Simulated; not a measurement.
LaP: what relativity and spin–orbit coupling change

```
La P
1.0
     0.00000    3.01250    3.01250
     3.01250    0.00000    3.01250
     3.01250    3.01250    0.00000
La P
1 1
Cartesian
  0.0000 0.0000 0.0000
  3.0125 3.0125 3.0125
```

Atom numbers follow the list: La1, P2.

The cell is COD entry 1538844, as deposited and not checked against the literature; nothing was relaxed.

One fixed cell is solved with PBE by full-potential LAPW under different relativistic treatments. Pressure is positive in compression.

Sampling and basis: a Γ-centred 10×10×10 k mesh, Fermi–Dirac smearing of 0.05 eV, basis error target 0.5 meV/atom, no spin polarisation.

Gaps under 0.4 eV may close at points that the mesh misses.

```json
{"setting": "scalar-relativistic", "P (GPa)": "1.04", "gap on the k mesh (eV)": "none"}
{"setting": "non-relativistic", "P (GPa)": "2.39", "gap on the k mesh (eV)": "0.18"}
{"setting": "with spin–orbit coupling", "P (GPa)": "1.00", "gap on the k mesh (eV)": "none"}
{"setting": "scalar-relativistic, point nuclei", "P (GPa)": "1.04", "gap on the k mesh (eV)": "none"}
{"setting": "scalar-relativistic, inner shells corrected to Dirac", "P (GPa)": "1.05", "gap on the k mesh (eV)": "none"}
```

Run times: 5 timed runs behind this (inputs of 2 atoms) needed 7.9 s to 1.7 min of wall time each (median 10 s), on one thread (processor not recorded). The program was a development build.
